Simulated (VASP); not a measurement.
# Al2O3 (Corundum) (R-3c) in VASP: a series of runs, part 2 of 2

VASP 6.6.1. The steps go on from the part before.

### Step 4. Single point, LDA

INCAR reads:

```
SYSTEM = Al2O3
PREC = Accurate
ENCUT = 280
EDIFF = 1E-7
ISMEAR = 0
SIGMA = 0.05
LREAL = .FALSE.
LASPH = .TRUE.
NELM = 100
ALGO = Normal
ISIF = 2
LWAVE = .FALSE.
LCHARG = .FALSE.
NBANDS = 35
ADDGRID = .FALSE.
```

KPOINTS reads:

```
regular mesh
0
G
  2 2 2
  0 0 0
```

POSCAR reads:

```
Al2O3
1.0
    2.3802500000      1.3742379782      4.3318666667
   -2.3802500000      1.3742379782      4.3318666667
    0.0000000000     -2.7484759565      4.3318666667
Al O
4 6
Direct
    0.8521600000      0.8521600000      0.8521600000
    0.6478400000      0.6478400000      0.6478400000
    0.1478400000      0.1478400000      0.1478400000
    0.3521600000      0.3521600000      0.3521600000
    0.0566800000      0.7500000000      0.4433200000
    0.7500000000      0.4433200000      0.0566800000
    0.4433200000      0.0566800000      0.7500000000
    0.9433200000      0.2500000000      0.5566800000
    0.2500000000      0.5566800000      0.9433200000
    0.5566800000      0.9433200000      0.2500000000
```

Potentials or basis: VASP PAW LDA potentials, release 64 (Al, O).

Run with:

```console
$ cat potpaw_LDA.64/Al/POTCAR potpaw_LDA.64/O/POTCAR > POTCAR
$ mpirun -np 1 vasp_std > vasp.out
```

OUTCAR:

```text
SYSTEM = Al2O3
   PREC = Accurate
   ENCUT = 280
   EDIFF = 1E-7
   ISMEAR = 0
   LREAL = .FALSE.
   LASPH = .TRUE.
   NELM = 100
   ISIF = 2

 Found      4 irreducible k-points:

 Following reciprocal coordinates:
            Coordinates               Weight
  0.000000  0.000000  0.000000      1.000000
  0.500000  0.000000 -0.000000      3.000000
  0.500000  0.500000 -0.000000      3.000000
  0.500000  0.500000  0.500000      1.000000
   k-points           NKPTS =      4   k-points in BZ     NKDIM =      4   number of bands    NBANDS=     35
   number of dos      NEDOS =    301   number of ions     NIONS =     10
   total plane-waves  NPLWV =  21952
   dimension x,y,z NGX =    28 NGY =   28 NGZ =   28
   dimension x,y,z NGXF=    56 NGYF=   56 NGZF=   56
   ions per type =               4   6
   NGX,Y,Z   is equivalent  to a cutoff of   9.07,  9.07,  9.07 a.u.
   NGXF,Y,Z  is equivalent  to a cutoff of  18.15, 18.15, 18.15 a.u.
 SYSTEM =  Al2O3
   PREC   = accura    normal or accurate (medium, high low for compatibility)
   ISTART =      0    job   : 0-new  1-cont  2-samecut
   ICHARG =      2    charge: 1-file 2-atom 10-const
   ISPIN  =      1    spin polarized calculation?
   LNONCOLLINEAR =      F non collinear calculations
   LSORBIT =      F    spin-orbit coupling
   LASPH  =      T    aspherical Exc in radial PAW
   ENCUT  =  280.0 eV  20.58 Ry    4.54 a.u.   7.00  7.00  7.00*2*pi/ulx,y,z
   NELM   =    100;   NELMIN=  2; NELMDL= -5     # of ELM steps
   EDIFF  = 0.1E-06   stopping-criterion for ELM
   LREAL  =      F    real-space projection
   EDIFFG = 0.1E-05   stopping-criterion for IOM
   NSW    =      0    number of steps for IOM
   IBRION =     -1    ionic relax: 0-MD 1-quasi-New 2-CG
   NFREE  =      0    steps in history (QN), initial steepest desc. (CG)
   ISIF   =      2    stress and relaxation
   ISYM   =      2    0-nonsym 1-usesym 2-fastsym
   POTIM  = 0.5000    time-step for ionic-motion
   TEBEG  =    0.0;   TEEND  =   0.0 temperature during run
   PSTRESS=    0.0 pullay stress
   NELECT =      48.0000    total number of electrons
   NUPDOWN=      -1.0000    fix difference up-down
   EMIN   =  10.00;   EMAX   =-10.00  energy-range for DOS
   EFERMI =   0.00;   METHOD = LEGACY
   ISMEAR =     0;   SIGMA  =   0.05  broadening in eV -4-tet -1-fermi 0-gaus
   EFERMI_NEDOS =   21; number of points for ismear=-14 and -15
   IALGO  =     38    algorithm
   IMIX   =      4    mixing-type and parameters
     AMIX     =   0.40;   BMIX     =  1.00
     AMIX_MAG =   1.60;   BMIX_MAG =  1.00
  volume/ion in A,a.u.               =       8.50        57.37
  Fermi-wavevector in a.u.,A,eV,Ry     =   1.353064  2.556920 24.909299  1.830782
  Thomas-Fermi vector in A             =   2.480350
   LORBIT       =      0    0 simple, 1 ext, 2 COOP (PROOUT), +10 PAW based schemes
   GGA     = CA    functional components
   LHFCALC =     F    Hartree Fock is set to
   AEXX    =    0.0000 exact exchange contribution
   IVDW    =     0    specifies the selected vdW correction
   LEPSILON=     F    determine dielectric tensor
   LRPA    =     F    only Hartree local field effects (RPA)
 non-spin polarized calculation
 Gauss-broadening in eV      SIGMA  =   0.05
  energy-cutoff  :      280.00
  volume of cell :       85.02
 maximum number of plane-waves:       917
 NGX is ok and might be reduce to    28
   NGX = 13   NGY = 13   NGZ = 13

 number of electron      48.0000068 magnetization

 Free energy of the ion-electron system (eV)
  ---------------------------------------------------
  ext. energy  EPLUGINS =         0.00000000
  ---------------------------------------------------
  free energy    TOTEN  =       -83.91848817 eV

  energy without entropy =      -83.91848817  energy(sigma->0) =      -83.91848817

 E-fermi :   5.9872     XC(G=0): -12.1667

 val. band max:        5.7466682002   @ k =   0.0000   0.0000   0.0000
 cond. band min:      11.8274609690   @ k =   0.0000   0.0000   0.0000
 fundamental gap:      6.0807927688
 Fermi energy:         5.9872008715

 k-point     1 :       0.0000    0.0000    0.0000
  band No.  band energies     occupation
      1     -13.3873      2.00000
      2     -10.9910      2.00000
      3     -10.7254      2.00000
      4     -10.7254      2.00000
      5     -10.4066      2.00000
      6     -10.4066      2.00000
[... 27 lines left out ...]
     34      19.3405      0.00000
     35      20.3785      0.00000

 k-point     2 :       0.5000    0.0000   -0.0000
  band No.  band energies     occupation
      1     -12.2141      2.00000
      2     -12.2141      2.00000
      3     -10.7352      2.00000
      4     -10.7352      2.00000
      5     -10.5995      2.00000
      6     -10.5995      2.00000
[... 27 lines left out ...]
     34      18.4586      0.00000
     35      18.8318      0.00000

 k-point     3 :       0.5000    0.5000   -0.0000
  band No.  band energies     occupation
      1     -12.1900      2.00000
      2     -11.5274      2.00000
      3     -11.2879      2.00000
      4     -11.1072      2.00000
      5     -10.8475      2.00000
      6     -10.3485      2.00000
[... 27 lines left out ...]
     34      18.6910      0.00000
     35      18.9532      0.00000

 k-point     4 :       0.5000    0.5000    0.5000
  band No.  band energies     occupation
      1     -12.3695      2.00000
      2     -12.3695      2.00000
      3     -10.5779      2.00000
      4     -10.5779      2.00000
      5     -10.5779      2.00000
      6     -10.5779      2.00000
[... 27 lines left out ...]
     34      18.3929      0.00000
     35      20.1878      0.00000

------------------------ aborting loop because EDIFF is reached ----------------------------------------

  FORCE on cell =-STRESS in cart. coord.  units (eV):
  Direction    XX          YY          ZZ          XY          YZ          ZX
  --------------------------------------------------------------------------------------
  -------------------------------------------------------------------------------------
  Total      -40.3510538    -40.3510538    -42.0771333      0.0000000      0.0000000      0.0000000
  in kB     -760.4218930   -760.4218930   -792.9501295      0.0000000      0.0000000      0.0000000
  external PRESSURE =    -771.2646385 kB  Pullay stress =       0.0000000 kB

 VOLUME and BASIS-vectors are now :
 -----------------------------------------------------------------------------
  energy-cutoff  :      280.00
  volume of cell :       85.02
      direct lattice vectors                 reciprocal lattice vectors
     2.380250000  1.374237978  4.331866667     0.210061968  0.121279334  0.076949121
    -2.380250000  1.374237978  4.331866667    -0.210061968  0.121279334  0.076949121
     0.000000000 -2.748475957  4.331866667     0.000000000 -0.242558668  0.076949121

 POSITION                                       TOTAL-FORCE (eV/Angst)
 -----------------------------------------------------------------------------------
      0.00000     -0.00000     11.07433         0.000000      0.000000     -0.004799
      0.00000     -0.00000      8.41907         0.000000     -0.000000      0.004799
      0.00000     -0.00000      1.92127         0.000000     -0.000000      0.004799
      0.00000     -0.00000      4.57653         0.000000      0.000000     -0.004799
     -1.65027     -0.10988      5.41483        -0.007359     -0.012746      0.000000
      0.72998      1.48412      5.41483        -0.007359      0.012746      0.000000
      0.92030     -1.37424      5.41483         0.014718     -0.000000     -0.000000
      1.65027      0.10988      7.58077         0.007359      0.012746      0.000000
     -0.72998     -1.48412      7.58077         0.007359     -0.012746      0.000000
     -0.92030      1.37424      7.58077        -0.014718     -0.000000     -0.000000
 -----------------------------------------------------------------------------------
    total drift:                               -0.000000      0.000000     -0.000000

  FREE ENERGIE OF THE ION-ELECTRON SYSTEM (eV)
  ---------------------------------------------------
  free  energy   TOTEN  =       -83.9184881675 eV

  energy  without entropy=      -83.9184881675  energy(sigma->0) =      -83.91848817
```

Run time: 11 s. Hardware: 1 thread of AMD EPYC 7R43 (Zen 3), shared host; peak memory 0.09 GiB.

The run converged, but a check on its numbers failed (symmetry, net force, bounds or a known fault of this set-up), so they aren't taken as properties of the crystal.

Caveat: the k mesh is coarse (spacing up to 0.80 Å⁻¹), so the values aren't converged; the cutoff lies under the usual one of these potentials, so the numbers hold a large basis-set error; the pressure on the cell as given is tens of GPa.

### Step 5. Single point, LDA

Edit INCAR of step 4 so:

```diff
@@ -2,3 +2,3 @@
 PREC = Accurate
-ENCUT = 280
+ENCUT = 460
 EDIFF = 1E-7
```

KPOINTS is that of step 4.

POSCAR is that of step 4.

Run with:

```console
$ cat potpaw_LDA.64/Al/POTCAR potpaw_LDA.64/O/POTCAR > POTCAR
$ mpirun -np 1 vasp_std > vasp.out
```

Run time: 19 s. Hardware: 1 thread of AMD EPYC 7R43 (Zen 3), shared host; peak memory 0.12 GiB.

The run converged, but some of its settings lie outside the range that counts as converged, so its numbers aren't taken as properties of the crystal.

Results:

- Free energy: -83.0563 eV
- Pressure: -5.4 GPa
- Largest force: 0.087 eV/Å
- Band gap on the k mesh: 6.16 eV, direct

Caveat: the k mesh is coarse (spacing up to 0.80 Å⁻¹), so the values aren't converged; the cutoff is under 1.25 times the usual one of these potentials, so pressure, stress and relaxed cells hold a basis-set (Pulay) error.

### Step 6. For comparison

An earlier run on the cell as given: functional PBE; potentials or basis VASP PAW PBE potentials, release 64 (Al, O); cutoff 520 eV; k mesh 7 × 7 × 7; occupations fermi-dirac, width 0.05 eV; no spin polarisation.

- Pressure: 7.2 GPa
- Largest force: 0.027 eV/Å
- Band gap on the k mesh: 6.22 eV, direct
